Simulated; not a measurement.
# SiO2 (P3_221): further runs

One crystal, SiO2, is run at these levels: revPBE+D4, RPBE+D4, PBEsol+D4; tasks: relaxation of cell and atoms.

Everything below comes from runs of the program. Logs are shortened: lines on timing, memory, paths and dates and some standing lists are left out, and cuts for length are marked.

### Step 1. The crystal as given

The structure is trigonal, space group P3_221 (No. 154). The conventional cell has a = 4.917 Å, b = 4.917 Å, c = 5.432 Å, α = 90.00°, β = 90.00°, γ = 120.00°. Si (site symmetry 2) is surrounded by 4 O at 1.61 to 1.62 Å. O (site symmetry 1) is surrounded by 2 Si at 1.61 to 1.62 Å.

The cell comes from a database or a generator and needn't be the stable form of this composition.

### Step 2. Relaxation of cell and atoms, revPBE+D4

The input, input.yaml:

```yaml
crystal:
  lattice:
    - [4.9165578074, 0.0, 0.0]
    - [-2.4582789037, 4.2578639604, 0.0]
    - [0.0, 0.0, 5.4316252501]
  atoms:
    - { symbol: Si, position: [0.46879823, 0.0, 0.6666666667] }
    - { symbol: Si, position: [0.53120177, 0.53120177, 0.0] }
    - { symbol: Si, position: [0.0, 0.46879823, 0.3333333333] }
    - { symbol: O, position: [0.73143979, 0.14453836, 0.4521804] }
    - { symbol: O, position: [0.85546164, 0.58690143, 0.1188470667] }
    - { symbol: O, position: [0.41309857, 0.26856021, 0.7855137333] }
    - { symbol: O, position: [0.26856021, 0.41309857, 0.2144862667] }
    - { symbol: O, position: [0.58690143, 0.85546164, 0.8811529333] }
    - { symbol: O, position: [0.14453836, 0.73143979, 0.5478196] }
hamiltonian:
  xc: revpbe
  pseudopotentials: { kind: paw }
  dispersion: d4
kpoints:
  mp_grid: { grid: [6, 6, 5] }
scf:
  occupations: { method: fermi_dirac, width: 0.05 }
output:
  forces: true
  stress: true
  eigenvalues: true
  write_density: true
  write_potential: true
  elf: true
  volumetric_format: npy
relax:
  f_tol: 0.01
  max_steps: 40
  cell: { stress_tol: 0.05 }
```

Potentials or basis: built-in PAW.

The run is started by

```sh
dft run input.yaml --threads 4 --pin off --max-ram 11264MiB --backend cpu --events-out ev --progress --plain --runs-dir out
```

What it wrote:

```text
Warning: RAYON_NUM_THREADS=4 ignored (pool sized by the plan → 4); use --threads N
Engine: dft, x86_64-unknown-linux-gnu
Pseudopotentials: kind: paw
Pseudopotential: Si, paw, valence charge 4, recommended cutoff 420 eV (normal), Si.paw
Pseudopotential: O, paw, valence charge 6, recommended cutoff 420 eV (normal), O.paw
Functional definition: revPBE
  parameter kappa = 1.245
  parameter beta = 0.06672455060314922
  exchange = pbe_x(kappa = kappa, mu = beta*pi^2/3)
  correlation = pbe_c(beta = beta)
Crystal: 9 atoms, lattice volume = 113.706 Å³
Basis set: ecut = 420 eV, 2209 PW (Γ), exchange–correlation on 72×72×80 points (8 copies of the dense FFT grid, shifted against one another)
Bands: 33, of which v1, the nominal top of the filled ones, is band 24 counted from 1 (23 counted from 0)
Symmetry: 6 space group operations
Space group: P3221 (ITA 154), of the structure as read, at distance tolerance 4.8e-5 Å
k-points: 27 of 180 (time reversal used)
Non-local potential: Si, projectors of the file, l = 0: 2, l = 1: 2, l = 2: 2
Non-local potential: O, projectors of the file, l = 0: 2, l = 1: 2, l = 2: 1
PAW form: soft (Blöchl's): semilocal exchange-correlation on the pseudo side does not see the compensation charge
PAW frozen core: Si, regenerated for the run's functional, and the local potential with it (the file was generated under x = pbe(κ = 0.804, μ = 0.2195149727645171), c = pbe(β = 0.06672455060314922))
PAW frozen core: O, regenerated for the run's functional, and the local potential with it (the file was generated under x = pbe(κ = 0.804, μ = 0.2195149727645171), c = pbe(β = 0.06672455060314922))
PAW one-centre angular grid: Si, 110 points (default); XC on 64 Gauss nodes
PAW one-centre angular grid: O, 110 points (default); XC on 64 Gauss nodes
Initial density: superposition of atomic densities (neutral atoms: chi_scale 0, normalization atom), corrected by the library's trained network
Initial wavefunctions: pseudopotential atomic-orbital guess
Functional: x = revpbe(κ = 1.245, μ = 0.2195149727645171), c = pbe(β = 0.06672455060314922)
SCF iter   1: F=—  HF=-5339.446002 eV  |F-HF|=—  |Δ(HF+E_count)|=         —  Δρ=2.62e-3  dr2=5.92e-3  ethr=1.77e-3  ⟨swp⟩=6.9  Hψ=4908  notcnv=0  defer=18
preconditioner: auto → Resta (q_TF=auto, 2.363 Å⁻¹)  ε∞=3.0  [insulator: Δε(μ)=6.158 eV  Ē_g=17.140 eV  σ=0.050 eV  W_gap=1.00  n_scr=22 (ndim 8)  ℏωp=24.1 eV  f_vac=0.112  D(μ)=0.00/eV (n_scr^D=0)  ε∞_Penn≈3.0]
SCF iter   2: F=—  HF=-5339.447738 eV  |F-HF|=—  |Δ(HF+E_count)|=   1.74e-3  Δρ=1.35e-3  dr2=9.50e-4  ethr=1.23e-5  ⟨swp⟩=2.7  Hψ=1788  notcnv=0  defer=45
SCF iter   3: F=—  HF=-5339.448465 eV  |F-HF|=—  |Δ(HF+E_count)|=   7.27e-4  Δρ=4.02e-4  dr2=1.79e-4  ethr=1.98e-6  ⟨swp⟩=2.0  Hψ=1250  notcnv=0  defer=45
SCF iter   4: F=—  HF=-5339.448563 eV  |F-HF|=—  |Δ(HF+E_count)|=   9.76e-5  Δρ=8.01e-5  dr2=8.21e-6  ethr=3.73e-7  ⟨swp⟩=2.1  Hψ=1313  notcnv=0  defer=45
SCF iter   5: F=—  HF=-5339.448558 eV  |F-HF|=—  |Δ(HF+E_count)|=   4.76e-6  Δρ=2.18e-5  dr2=5.35e-7  ethr=1.71e-8  ⟨swp⟩=2.0  Hψ=1428  notcnv=0  defer=45
SCF iter   6: F=-5339.448559 eV  HF=-5339.448559 eV  |F-HF|=7.57e-8  |Δ(HF+E_count)|=   1.18e-6  Δρ=5.30e-6  dr2=1.57e-8  ethr=2.08e-10  ⟨swp⟩=15.9  Hψ=7150  notcnv=0
SCF 1 converged in 6 iterations: F = -5339.448559 eV  dr2 = 1.57e-8
relax step   1: F+E_penalty+E_count = -5339.44855929 eV  Δ(F+E_penalty+E_count) = +0.000e0 eV  max|allowed force component| = 3.223e-1 eV/Å  Δτ_max = 0.0000 Å  P = +3.674 GPa  Ω = 113.706 Å³  (6 SCF iters, dr2 threshold 1.00e-7 eV, accepted)
Crystal: 9 atoms, lattice volume = 114.384 Å³
Initial density: handed on by an earlier stage of this run
Initial wavefunctions: those handed on with the density
iter 1 solved again at ethr=8.76e-6 eV; its pass at ethr=3.10e-3 eV (dr2=4.20e-3 eV) is discarded
SCF iter   1: F=—  HF=-5339.469173 eV  |F-HF|=—  |Δ(HF+E_count)|=         —  Δρ=2.02e-3  dr2=3.88e-3  ethr=8.76e-6  ⟨swp⟩=2.9  Hψ=4194  notcnv=0
preconditioner: auto → Resta (q_TF=auto, 2.361 Å⁻¹)  ε∞=3.0  [insulator: Δε(μ)=6.069 eV  Ē_g=17.034 eV  σ=0.050 eV  W_gap=1.00  n_scr=22 (ndim 8)  ℏωp=24.1 eV  f_vac=0.123  D(μ)=0.00/eV (n_scr^D=0)  ε∞_Penn≈3.0]
SCF iter   2: F=—  HF=-5339.467919 eV  |F-HF|=—  |Δ(HF+E_count)|=   1.25e-3  Δρ=6.57e-4  dr2=5.10e-4  ethr=8.09e-6  ⟨swp⟩=2.0  Hψ=1377  notcnv=0
SCF iter   3: F=—  HF=-5339.467751 eV  |F-HF|=—  |Δ(HF+E_count)|=   1.68e-4  Δρ=2.56e-4  dr2=9.71e-5  ethr=1.06e-6  ⟨swp⟩=2.0  Hψ=1426  notcnv=0
[... 72 lines left out ...]
relax step   8: F+E_penalty+E_count = -5339.52361986 eV  Δ(F+E_penalty+E_count) = -1.528e-3 eV  max|allowed force component| = 1.608e-3 eV/Å  Δτ_max = 0.0049 Å  P = -0.004 GPa  Ω = 109.612 Å³  energy of the carried Pulay correction = +1.323e-3 eV  (5 SCF iters, dr2 threshold 1.00e-7 eV, accepted)
iter 1 solved again at ethr=1.82e-7 eV; its pass at ethr=3.10e-3 eV (dr2=8.74e-5 eV) is discarded
SCF iter   1: F=—  HF=-5339.522154 eV  |F-HF|=—  |Δ(HF+E_count)|=         —  Δρ=3.07e-5  dr2=1.59e-7  ethr=1.82e-7  ⟨swp⟩=3.2  Hψ=7345  notcnv=0
preconditioner: auto → Resta (q_TF=auto, 2.378 Å⁻¹)  ε∞=3.1  [insulator: Δε(μ)=6.064 eV  Ē_g=16.980 eV  σ=0.050 eV  W_gap=1.00  n_scr=22 (ndim 8)  ℏωp=24.6 eV  f_vac=0.092  D(μ)=0.00/eV (n_scr^D=0)  ε∞_Penn≈3.1]
SCF iter   2: F=—  HF=-5339.522163 eV  |F-HF|=—  |Δ(HF+E_count)|=   9.26e-6  Δρ=1.44e-5  dr2=4.43e-8  ethr=3.32e-10  ⟨swp⟩=2.1  Hψ=1552  notcnv=0
SCF iter   3: F=—  HF=-5339.522163 eV  |F-HF|=—  |Δ(HF+E_count)|=   1.07e-7  Δρ=4.77e-6  dr2=5.06e-9  ethr=9.24e-11  ⟨swp⟩=2.0  Hψ=1355  notcnv=0
SCF iter   4: F=—  HF=-5339.522163 eV  |F-HF|=—  |Δ(HF+E_count)|=   1.33e-8  Δρ=4.59e-7  dr2=2.90e-10  ethr=1.05e-11  ⟨swp⟩=2.0  Hψ=1539  notcnv=0
SCF iter   5: F=-5339.522163 eV  HF=-5339.522163 eV  |F-HF|=4.46e-11  |Δ(HF+E_count)|=  6.91e-10  Δρ=1.70e-7  dr2=2.46e-11  ethr=1.00e-12  ⟨swp⟩=7.8  Hψ=4553  notcnv=0
SCF 9 converged in 5 iterations: F = -5339.522163 eV  dr2 = 2.46e-11
relax step   9: F+E_penalty+E_count = -5339.52216316 eV  Δ(F+E_penalty+E_count) = +1.457e-3 eV  max|allowed force component| = 1.615e-3 eV/Å  Δτ_max = 0.0000 Å  P = -0.017 GPa  Ω = 109.612 Å³  stress off target by 1.89e-2 GPa  SCF on the basis re-selected at this cell (its energy is not comparable with the rows above)  (5 SCF iters)
basis re-selected at this cell: Δ(F+E_penalty+E_count) = +1.457e-3 eV, ΔP = -0.014 GPa vs the last step (what re-selecting the basis moved, of the pressure what is left beyond the Pulay correction that the steps carried, after the strain that the cell walked since its last selection, with what the two solves' SCF thresholds leave and, on support functions, any second-order correction that the steps lacked; it is no measure of the basis error at this ecutwfc). This SCF's stress stands 1.89e-2 GPa from its target on what of the cell is left free (relax.cell.stress_tol is 5.00e-2 GPa) and its largest allowed force component is 1.62e-3 eV/Å (relax.f_tol is 1.00e-2 eV/Å): within both
SCF converged after 5 iterations
Free energy (F): -5339.522163 eV
Harris-Foulkes:  -5339.522163 eV  (|F-HF|=4.46e-11)
Internal energy: -5339.522163 eV  (E = F + TS)
E sigma→0 (E₀):  -5339.522163 eV
Fermi energy:    6.100626 eV
--- Per-component energies (eV) ---
  E_band       = -179.449053
  E_kinetic    = 1208.616765
  E_local      = -2815.051864  (includes V_loc(G=0)·N_el)
  E_nonlocal   = 354.756300
  E_hartree    = 1005.406655
  E_xc         = -615.529963
  E_vxc        = -712.847501  (∫ρ·V_xc dr)
  E_paw        = -2505.119386  (= ΣΔE_a)
  E_vpaw       = -225.751301  (= ΣTr[D̂ρ^β])
  E_aug_tail   = 0.015371  (compensation charges beyond the density's cutoff)
  E_ewald      = -1969.237727
  E_disp       = -3.228576  (pairwise vdW)
  E_core_change = -0.149738  (= ΣΔE_core)
  E_smearing   = -0.000000  (= −TS)
  E_closure    = -0.000000  (closes the sum)
  Σ components = -5339.522163   (vs F -5339.522163, Δ=0.00e0)
--- Forces (eV/Å), atoms counted from 1 ---
  atom   1  Si    -0.00161540     0.00000000     0.00000000
  atom   2  Si     0.00080770     0.00139898     0.00000000
  atom   3  Si     0.00080770    -0.00139898    -0.00000000
  atom   4  O      0.00069527    -0.00000320    -0.00083549
  atom   5  O     -0.00034486     0.00060373    -0.00083549
  atom   6  O     -0.00035041    -0.00060052    -0.00083549
  atom   7  O     -0.00034486    -0.00060373     0.00083549
  atom   8  O      0.00069527     0.00000320     0.00083549
  atom   9  O     -0.00035041     0.00060052     0.00083549
  max |Σ_I F_I| component: 4.34e-17 eV/Å
--- Stress (GPa, compression-positive) ---
       -0.018905       0.000000      -0.000000
        0.000000      -0.018905      -0.000000
       -0.000000      -0.000000      -0.014046
  P = ⅓ Tr σ = -0.0173 GPa (-0.173 kbar)
--- Band table (eV; the first three rows and the last of 27) ---
  k-point 0: bands = ["-16.3835", "-14.8610", "-14.8610", "-14.2232", "-14.2232", "-14.1735", "-4.9578", "-4.9578", "-2.3338", "-2.2107", "-2.0367", "-2.0367", "0.0876", "0.0876", "0.4479", "0.6357", "1.6652", "1.6652", "1.7548", "1.9397", "1.9397", "1.9918", "2.7572", "2.7572", "9.0487", "12.3346", "12.3346", "13.1624", "13.1624", "14.2664", "14.7220", "15.2007", "15.2007"]
  k-point 1: bands = ["-16.3032", "-15.2923", "-14.5047", "-14.2270", "-14.2092", "-14.1804", "-5.5767", "-4.1809", "-2.4796", "-2.2490", "-2.2352", "-1.7704", "-0.0287", "0.3047", "0.4643", "0.7886", "1.5194", "1.5483", "1.6593", "1.6961", "1.9029", "2.1145", "2.7957", "2.8552", "9.4559", "12.1071", "12.5449", "12.6036", "13.4578", "13.9664", "14.5383", "14.8994", "15.1782"]
  k-point 2: bands = ["-16.0718", "-15.7185", "-14.3011", "-14.2166", "-14.1977", "-14.1971", "-5.9188", "-3.4093", "-2.8172", "-2.3664", "-2.3482", "-1.5511", "0.1361", "0.3889", "0.4515", "0.9877", "1.2186", "1.2674", "1.4756", "1.6656", "1.7658", "2.4246", "2.7477", "2.9071", "10.4529", "11.6242", "12.3505", "12.3990", "13.0783", "13.9064", "14.5544", "14.6854", "14.9054"]
  k-point 26: bands = ["-15.7468", "-15.2608", "-15.0498", "-14.3311", "-14.3071", "-14.2701", "-4.6698", "-4.2061", "-3.3501", "-2.0474", "-1.8210", "-1.7811", "-0.2133", "0.2477", "0.2756", "1.0628", "1.1337", "1.2139", "1.8807", "2.0042", "2.0816", "2.3645", "2.4373", "2.5718", "11.8228", "12.6517", "12.6547", "13.0154", "13.2755", "13.4603", "14.1837", "14.3296", "14.7183"]
--- Relaxed structure (7 steps of the walk, 7 accepted, 2 SCFs on fresh bases) ---
  F+E_penalty+E_count = -5339.52216316 eV   max|allowed force component| = 1.615e-3 eV/Å   (the final SCF, on the basis selected at the relaxed cell)
  cell:  # Å, volume = 109.6118 Å³
    - [4.852739152183358, 9.772613652095338e-35, -8.538598483677496e-18]
    - [-2.426369576091679, 4.202595383730147, 4.269299241838747e-18]
    - [-9.433117425063376e-18, -1.2520491782665012e-33, 5.374680710120936]
  atoms:
    - { symbol: Si, position: [0.4598460960482739, -1.6962113770276416e-34, 0.6666666666666666] }
    - { symbol: Si, position: [0.5401539039517262, 0.5401539039517262, 1.401922522589595e-19] }
    - { symbol: Si, position: [-5.48631929593597e-17, 0.4598460960482738, 0.3333333333333333] }
    - { symbol: O, position: [0.7159105360329123, 0.12273613225399571, 0.43861010851829857] }
    - { symbol: O, position: [0.8772638677460045, 0.5931744037789165, 0.10527677518496527] }
    - { symbol: O, position: [0.4068255962210835, 0.2840894639670878, 0.7719434418516319] }
    - { symbol: O, position: [0.2840894639670878, 0.4068255962210835, 0.228056558148368] }
    - { symbol: O, position: [0.5931744037789165, 0.8772638677460044, 0.8947232248150347] }
    - { symbol: O, position: [0.12273613225399563, 0.7159105360329121, 0.5613898914817014] }
```

Wall time 56 s (4 threads of Intel Xeon at 2.50GHz (Skylake/Cascade Lake), shared host); peak memory 0.47 GiB.

Results:

- Free energy: -5339.5222 eV
- Relaxed volume: 12.18 Å³/atom
- Relaxed cell: a = 4.853 Å, b = 4.853 Å, c = 5.375 Å, α = 90.00°, β = 90.00°, γ = 120.00°
- Space group after relaxing (to 0.05 Å): P3_221 (No. 154)
- Energy gained by relaxing: 8.2 meV/atom
- Ionic steps: 9
- Pressure after relaxing: 0.0 GPa
- Band gap on the k mesh: 6.06 eV, indirect (least direct gap 6.29 eV)

Step by step:
```tsv
step	energy change (eV)	largest force (eV/Å)	volume (Å³)
1	0.0000	0.3779	113.71
2	-0.0192	0.2724	114.38
3	-0.0366	0.0836	115.07
4	-0.0510	0.0586	114.08
5	-0.0856	0.0185	109.06
6	-0.0840	0.0027	109.99
7	-0.0735	0.0027	109.99
8	-0.0751	0.0016	109.61
9	-0.0736	0.0016	109.61
```

Final structure:
```
Si O
1.0
     4.85274    0.00000    0.00000
    -2.42637    4.20260    0.00000
     0.00000    0.00000    5.37468
Si O
3 6
Cartesian
  2.2315 0.0000 3.5831
  1.3106 2.2700 0.0000
  -1.1158 1.9325 1.7916
  3.1763 0.5158 2.3574
  2.8179 2.4929 0.5658
  1.2849 1.1939 4.1489
  0.3915 1.7097 1.2257
  0.7500 3.6868 4.8089
  -1.1415 3.0087 3.0173
```

Caveat: odd divisions of the mesh miss points on the zone boundary, where band edges often lie, so the gap on the mesh can be too wide; the plane-wave basis is chosen anew once the cell has moved, so the energies of steps on either side of that aren't comparable; the pressure holds a Pulay correction of +0.6 GPa for the finite cutoff; the PAW data sets come from PBE, with cores solved anew for the run's functional, which leaves a small shift of forces and pressure. revPBE gaps usually lie below the measured ones, often by a third to a half.

### Step 3. Relaxation of cell and atoms, RPBE+D4

Changes to input.yaml since step 2:

```diff
@@ -16,3 +16,3 @@
 hamiltonian:
-  xc: revpbe
+  xc: rpbe
   pseudopotentials: { kind: paw }
@@ -27,6 +27,2 @@
   eigenvalues: true
-  write_density: true
-  write_potential: true
-  elf: true
-  volumetric_format: npy
 relax:
```

Potentials or basis: built-in PAW.

The run is started by

```sh
dft run input.yaml --threads 4 --pin off --max-ram 11264MiB --backend cpu --events-out ev --progress --plain --runs-dir out
```

It took 59 s on 4 threads of Intel Xeon at 2.50GHz (Skylake/Cascade Lake), shared host; peak memory 0.46 GiB.

It converged, with:

| Item | Value |
| --- | --- |
| Free energy | -5345.2205 eV |
| Relaxed volume | 12.25 Å³/atom |
| Relaxed cell | a = 4.864 Å, b = 4.864 Å, c = 5.381 Å, α = 90.00°, β = 90.00°, γ = 120.00° |
| Space group after relaxing (to 0.05 Å) | P3_221 (No. 154) |
| Energy gained by relaxing | 8.5 meV/atom |
| Ionic steps | 10 |
| Pressure after relaxing | 0.0 GPa |
| Band gap on the k mesh | 6.07 eV, indirect (least direct gap 6.30 eV) |

Forces on the atoms (eV/Å):
```
Si  -0.001  0.000  0.000
Si   0.000  0.001  0.000
Si   0.000 -0.001  0.000
O    0.001  0.002 -0.002
O   -0.002  0.000 -0.002
O    0.001 -0.002 -0.002
O   -0.002  0.000  0.002
O    0.001 -0.002  0.002
O    0.001  0.002  0.002
```

Step by step:
```tsv
step	energy change (eV)	largest force (eV/Å)	volume (Å³)
1	0.0000	0.4019	113.71
2	-0.0244	0.2809	114.60
3	-0.0415	0.0864	115.63
4	-0.0630	0.0843	113.70
5	-0.0830	0.1703	108.97
6	-0.0853	0.0042	110.48
7	-0.0763	0.0042	110.48
8	-0.0773	0.0037	110.22
9	-0.0771	0.0025	110.26
10	-0.0761	0.0026	110.26
```

Final structure:
```yaml
crystal:
  lattice:
    - [4.86404, 0.00000, 0.00000]
    - [-2.43202, 4.21238, 0.00000]
    - [0.00000, 0.00000, 5.38149]
  atoms:
    - { symbol: Si, position: [0.46024, 0.00000, 0.66667] }
    - { symbol: Si, position: [0.53976, 0.53976, 0.00000] }
    - { symbol: Si, position: [0.00000, 0.46024, 0.33333] }
    - { symbol: O, position: [0.71643, 0.12376, 0.43901] }
    - { symbol: O, position: [0.87624, 0.59267, 0.10568] }
    - { symbol: O, position: [0.40733, 0.28357, 0.77234] }
    - { symbol: O, position: [0.28357, 0.40733, 0.22766] }
    - { symbol: O, position: [0.59267, 0.87624, 0.89432] }
    - { symbol: O, position: [0.12376, 0.71643, 0.56099] }
```

Levels at points of the mesh, in eV from the valence-band top:
```
            k point  band 22  band 23  band 24  band 25  band 26  band 27
 (0.00, 0.00, 0.00)    -0.98    -0.23    -0.23     6.07     9.36     9.36
(0.00, -0.50, 0.00)    -0.63    -0.28    -0.05     8.33     9.12     9.56
```

Caveat: odd divisions of the mesh miss points on the zone boundary, where band edges often lie, so the gap on the mesh can be too wide; the plane-wave basis is chosen anew once the cell has moved, so the energies of steps on either side of that aren't comparable; the pressure holds a Pulay correction of +0.6 GPa for the finite cutoff; the PAW data sets come from PBE, with cores solved anew for the run's functional, which leaves a small shift of forces and pressure.

### Step 4. Relaxation of cell and atoms, PBEsol+D4

Changes to input.yaml since step 3:

```diff
@@ -16,3 +16,3 @@
 hamiltonian:
-  xc: rpbe
+  xc: pbesol
   pseudopotentials: { kind: paw }
```

The run is started by

```sh
dft run input.yaml --threads 4 --pin off --max-ram 11264MiB --backend cpu --events-out ev --progress --plain --runs-dir out
```

It took 48 s on 4 threads of Intel Xeon at 2.50GHz (Skylake/Cascade Lake), shared host; peak memory 0.46 GiB.

Results (log left out):

```yaml
Free_energy: -5240.7400 eV
Relaxed_volume: 12.43 Å³/atom
Relaxed_cell: a = 4.893 Å, b = 4.893 Å, c = 5.398 Å, α = 90.00°, β = 90.00°, γ = 120.00°
Space_group_after_relaxing_to_0.05_Å: P3_221 (No. 154)
Energy_gained_by_relaxing: 1.6 meV/atom
Ionic_steps: 8
Pressure_after_relaxing: 0.0 GPa
Band_gap_on_the_k_mesh: 5.80 eV, indirect (least direct gap 6.08 eV)
```

Step by step:
```csv
step,energy change (eV),largest force (eV/Å),volume (Å³)
1,0.0000,0.1773,113.71
2,-0.0030,0.1277,114.01
3,-0.0058,0.0377,114.30
4,-0.0112,0.0210,113.66
5,-0.0199,0.0015,112.15
6,-0.0138,0.0015,112.15
7,-0.0149,0.0003,111.91
8,-0.0142,0.0004,111.91
```

Final structure:
```yaml
crystal:
  lattice:
    - [4.89280, 0.00000, 0.00000]
    - [-2.44640, 4.23729, 0.00000]
    - [0.00000, 0.00000, 5.39767]
  atoms:
    - { symbol: Si, position: [0.46533, 0.00000, 0.66667] }
    - { symbol: Si, position: [0.53467, 0.53467, 0.00000] }
    - { symbol: Si, position: [0.00000, 0.46533, 0.33333] }
    - { symbol: O, position: [0.72467, 0.13480, 0.44552] }
    - { symbol: O, position: [0.86520, 0.58988, 0.11219] }
    - { symbol: O, position: [0.41012, 0.27533, 0.77885] }
    - { symbol: O, position: [0.27533, 0.41012, 0.22115] }
    - { symbol: O, position: [0.58988, 0.86520, 0.88781] }
    - { symbol: O, position: [0.13480, 0.72467, 0.55448] }
```

Levels at points of the mesh, in eV from the valence-band top:
| k point | band 20 | band 21 | band 22 | band 23 | band 24 | band 25 | band 26 | band 27 | band 28 | band 29 |
| --- | --- | --- | --- | --- | --- | --- | --- | --- | --- | --- |
| (0.00, 0.00, 0.00) | -1.04 | -1.04 | -0.84 | -0.28 | -0.28 | 5.80 | 9.11 | 9.11 | 9.73 | 9.73 |
| (0.00, -0.50, 0.00) | -1.08 | -0.99 | -0.71 | -0.27 | -0.05 | 8.09 | 8.85 | 9.43 | 9.45 | 10.49 |

Caveat: odd divisions of the mesh miss points on the zone boundary, where band edges often lie, so the gap on the mesh can be too wide; the plane-wave basis is chosen anew once the cell has moved, so the energies of steps on either side of that aren't comparable; the pressure holds a Pulay correction of +0.7 GPa for the finite cutoff; the PAW data sets come from PBE, with cores solved anew for the run's functional, which leaves a small shift of forces and pressure. A k mesh can miss the band edges.

### Step 5. Summary

```tsv
level	gap on the mesh (eV)	pressure (GPa)	relaxed volume (Å³/atom)
revPBE+D4	6.06	0.0	12.18
RPBE+D4	6.07	0.0	12.25
PBEsol+D4	5.80	0.0	12.43
```

Alike in all rows: task relaxation of cell and atoms; potentials or basis built-in PAW; no spin polarisation; cell relaxed; k mesh 6 × 6 × 5; cutoff (eV) 420; smearing fermi-dirac 0.05 eV.

Caveats: odd divisions of the mesh miss points on the zone boundary, where band edges often lie, so the gap on the mesh can be too wide; the plane-wave basis is chosen anew once the cell has moved, so the energies of steps on either side of that aren't comparable; the PAW data sets come from PBE, with cores solved anew for the run's functional, which leaves a small shift of forces and pressure.

Absolute energies hang on the potentials; compare differences alone.
